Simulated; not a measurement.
Wanted: the native input for a run.

| Item | Value |
| --- | --- |
| Task | band structure |
| Functional | PBE0 |
| Potentials or basis | built-in PAW |
| Cutoff | 420 eV (not typed: the program's choice for these potentials) |
| k mesh | 4 × 4 × 2 |
| Occupations | fermi-dirac, width 0.05 eV |
| Spin | no spin polarisation |
| Path | [["G", "M", "K", "G", "A", "L", "H", "A"], ["L", "M"], ["K", "H"]] |
| Points for each segment of the path | 4 |

The system is GaAs.

```
As Ga
1.0
     3.99359    0.00000    0.00000
    -1.99680    3.45855    0.00000
     0.00000    0.00000    6.58611
As Ga
2 2
Direct
  0.66667 0.33333 0.87402
  0.33333 0.66667 0.37402
  0.66667 0.33333 0.49998
  0.33333 0.66667 0.99998
```

Measurements of this composition are mostly on another form, of space group No. 216.

These files were run (other wordings do the same):

input.yaml

```yaml
crystal:
  lattice:
    - [3.9935904432, 0.0, 0.0]
    - [-1.9967952216, 3.4585507761, 0.0]
    - [0.0, 0.0, 6.58610919]
  atoms:
    - { symbol: As, position: [0.6666666667, 0.3333333333, 0.8740159] }
    - { symbol: As, position: [0.3333333333, 0.6666666667, 0.3740159] }
    - { symbol: Ga, position: [0.6666666667, 0.3333333333, 0.4999841] }
    - { symbol: Ga, position: [0.3333333333, 0.6666666667, 0.9999841] }
hamiltonian:
  xc: pbe0
  pseudopotentials: { kind: paw }
kpoints:
  mp_grid: { grid: [4, 4, 2] }
  band_path:
    path:
      - [[0.0, 0.0, 0.0], [0.5, 0.0, 0.0], [0.3333333333, 0.3333333333, 0.0], [0.0, 0.0, 0.0], [0.0, 0.0, 0.5], [0.5, 0.0, 0.5], [0.3333333333, 0.3333333333, 0.5], [0.0, 0.0, 0.5]]
      - [[0.5, 0.0, 0.5], [0.5, 0.0, 0.0]]
      - [[0.3333333333, 0.3333333333, 0.0], [0.3333333333, 0.3333333333, 0.5]]
    npoints: 4
scf:
  occupations: { method: fermi_dirac, width: 0.05 }
  n_extra_bands: 10
output:
  forces: true
  stress: true
  eigenvalues: true
  fatbands: false
```

Potentials or basis: built-in PAW.

Run with:

```sh
$ dft run input.yaml --threads 2 --pin off --max-ram 5632MiB --backend cpu --events-out ev --progress --plain --runs-dir out
```

Results of the run:

| Item | Value |
| --- | --- |
| Pressure | 0.5 GPa |
| Largest force | 0.017 eV/Å |
| Band gap on the k mesh | 2.04 eV, direct |
| Band gap along the path | 2.04 eV, direct |

Caveat: the k mesh is coarse (spacing up to 0.48 Å⁻¹), so the values aren't converged, least of all with exact exchange; the PAW data sets come from PBE, with cores solved anew for the run's functional, which leaves a small shift of forces and pressure; the thresholds are loose for stress.

It took 8.2 min on 2 threads of Intel(R) Xeon(R) Processor @ 2.50GHz (Skylake/Cascade Lake) (shared host), peak memory 0.99 GiB.
